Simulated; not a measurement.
# ZrGa₃

```
Zr Ga
1.0
    -1.98550    1.98550    4.36450
     1.98550   -1.98550    4.36450
     1.98550    1.98550   -4.36450
Zr Ga
1 3
Direct
  0.00000 0.00000 0.00000
  0.50000 0.50000 0.00000
  0.75000 0.25000 0.50000
  0.25000 0.75000 0.50000
```

Atoms are numbered in the order listed.

The cell comes from COD entry 1523054, which wasn't checked; take it as a given geometry. It is an old determination, and later ones may differ.

Spin polarisation is left out, and whether a magnetic state lies lower isn't shown here.

All numbers are computed: DFT, PBE, all-electron LAPW, scalar-relativistic; DFT, PBE, PAW with the program's default frozen-core files, scalar-relativistic.

For LAPW: a Γ-centred 12×12×12 k mesh, Fermi–Dirac smearing of 0.03 eV, basis error target 1 meV/atom, no spin polarisation. PAW takes a cutoff of 420 eV at this cell. The runs share mesh, smearing and spin set-up. Values come from LAPW unless marked.

```
Pressure at this cell                                                                                                  : 22.6 kbar
Band gap                                                                                                               : none: with an odd electron count and no spin polarisation the bands can't all be full, a metal in this set-up (spin order or a larger cell could open a gap)
Stress xx, yy, zz (compression positive)                                                                               : -0.80, -0.80, 8.39 GPa
Density of states at the Fermi level (0.2 eV bin)                                                                      : 1.36 states/eV per cell
Löwdin charges (with 0.06 e of the cell spilling out of the atomic basis, so their sizes and signs hang on that basis) : Zr1 0.41, Ga2 -0.09, Ga3 -0.13 e
Bader charges (from the PAW run)                                                                                       : Zr1 +1.13, Ga2 -0.37, Ga3 -0.38 e
Volume per atom                                                                                                        : 116.1 bohr³
```

Of two timed runs behind this (inputs of 4 atoms), the shorter took 55 s of wall time and the longer 3.4 min, on one thread (processor not recorded). The program was a development build.
